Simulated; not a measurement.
Input

```yaml
crystal:
  lattice:
    - [-1.9707827043, 1.9747139974, 1.6043491087]
    - [1.9747139974, -1.9707827043, 1.6043491087]
    - [1.968038674, 1.968038674, -1.599583721]
  atoms:
    - { symbol: Pa, position: [0.0, 0.0, 0.0] }
hamiltonian:
  xc: pbe
  pseudopotentials:
    kind: paw
    paw:
      Pa: "pseudopotentials/Pa.paw"
basis:
  ecutwfc: 420
  fft_grid_basis: typed
kpoints:
  mp_grid: { grid: [13, 13, 11], shift: [0, 0, 0] }
magnetization:
  spin_polarized: false
scf:
  occupations: { method: fermi_dirac, width: 0.2 }
  lower_state_search: "off"
output:
  stress: true
```

Terminal output

```
band count auto-derived: 16 (N_el = 13.0; filled up to band 7; 11 by the electrons, moments and atoms)
Engine: dft, x86_64-unknown-linux-gnu
Pseudopotentials: kind: paw
Pseudopotential: Pa, paw, valence charge 13, recommended cutoff 420 eV (normal) 
Functional definition: PBE
  parameter kappa = 0.804
  parameter beta = 0.06672455060314922
  exchange = pbe_x(kappa = kappa, mu = beta*pi^2/3)
  correlation = pbe_c(beta = beta)
Crystal: 1 atoms, lattice volume = 24.940 Å³
Basis set: ecut = 420 eV, 513 PW (Γ)
Bands: 16, of which v1, the nominal top of the filled ones, is band 7 counted from 1 (6 counted from 0)
Symmetry: 4 space group operations
Space group: C2/m (ITA 12), of the structure as read, at distance tolerance 2.9e-5 Å
k-points: 504 of 1859
Non-local potential: Pa, projectors of the file, l = 0: 3, l = 1: 2, l = 2: 2, l = 3: 3
PAW form: soft (Blöchl's): semilocal exchange-correlation on the pseudo side does not see the compensation charge
PAW one-centre angular grid: Pa, 590 points (default); XC on 64 Gauss nodes
Initial density: superposition of atomic densities (neutral atoms: chi_scale 0, normalization atom), corrected by the library's trained network
Initial wavefunctions: pseudopotential atomic-orbital guess
Functional: x = pbe(κ = 0.804, μ = 0.2195149727645171), c = pbe(β = 0.06672455060314922)
SCF iter   1: F=—  HF=-13647.964998 eV  |F-HF|=—  |Δ(HF+E_count)|=         —  Δρ=1.00e-2  dr2=9.05e-3  ethr=1.77e-3  ⟨swp⟩=5.3  Hψ=43236  notcnv=0
SCF iter   2: F=—  HF=-13647.967768 eV  |F-HF|=—  |Δ(HF+E_count)|=   2.77e-3  Δρ=5.76e-3  dr2=2.96e-3  ethr=6.96e-5  ⟨swp⟩=1.1  Hψ=12194  notcnv=0
SCF iter   3: F=—  HF=-13647.969310 eV  |F-HF|=—  |Δ(HF+E_count)|=   1.54e-3  Δρ=6.84e-4  dr2=9.34e-5  ethr=2.28e-5  ⟨swp⟩=2.0  Hψ=10718  notcnv=0
SCF iter   4: F=—  HF=-13647.969296 eV  |F-HF|=—  |Δ(HF+E_count)|=   1.39e-5  Δρ=1.58e-4  dr2=4.41e-6  ethr=7.18e-7  ⟨swp⟩=2.2  Hψ=11466  notcnv=0
iter 5 did not close the SCF: its close was put off for the readings that it lacked (scf_convergence_deferred on its scf_iter line)
SCF iter   5: F=-13647.969296 eV  HF=-13647.969296 eV  |F-HF|=6.28e-10  |Δ(HF+E_count)|=   7.55e-8  Δρ=1.71e-5  dr2=4.35e-8  ethr=3.39e-8  ⟨swp⟩=2.4  Hψ=11349  notcnv=0
SCF iter   6: F=-13647.969296 eV  HF=-13647.969296 eV  |F-HF|=6.62e-10  |Δ(HF+E_count)|=   1.50e-8  Δρ=2.43e-6  dr2=1.07e-9  ethr=3.34e-10  ⟨swp⟩=2.3  Hψ=26765  notcnv=0
SCF 1 converged in 6 iterations: F = -13647.969296 eV  dr2 = 1.07e-9
SCF converged after 6 iterations
Free energy (F): -13647.969296 eV
Harris-Foulkes:  -13647.969296 eV  (|F-HF|=6.62e-10)
Internal energy: -13647.650570 eV  (E = F + TS)
E sigma→0 (E₀):  -13647.809933 eV
Entropy (-TS):   -0.318727 eV (-318.727 meV/atom)
Fermi energy:    20.067095 eV
--- Per-component energies (eV) ---
  E_band       = 62.934874
  E_kinetic    = 251.767714
  E_local      = -286.592758  (includes V_loc(G=0)·N_el)
  E_nonlocal   = 190.954003
  E_hartree    = 94.041588
  E_xc         = -236.275796
  E_vxc        = -180.122357  (∫ρ·V_xc dr)
  E_paw        = -12460.776311  (= ΣΔE_a)
  E_vpaw       = -101.154789  (= ΣTr[D̂ρ^β])
  E_aug_tail   = 0.000003  (compensation charges beyond the density's cutoff)
  E_ewald      = -1200.769012
  E_smearing   = -0.318727  (= −TS)
  E_closure    = 0.000000  (closes the sum)
  Σ components = -13647.969296   (vs F -13647.969296, Δ=0.00e0)
--- Stress (GPa, compression-positive) ---
        0.324697       0.007483      -0.121019
        0.007483       0.324697      -0.121019
       -0.121022      -0.121022       0.120622
  P = ⅓ Tr σ = 0.2567 GPa (2.567 kbar)
```

Command:

```sh
dft run input.yaml --threads 1 --pin off --max-ram 3584MiB --backend cpu --events-out ev --progress --plain --runs-dir out
```

On 1 thread of Intel(R) Xeon(R) Platinum 8259CL CPU @ 2.50GHz (Skylake/Cascade Lake) (shared host) this took about 18 s of wall time and 18 s of CPU time.
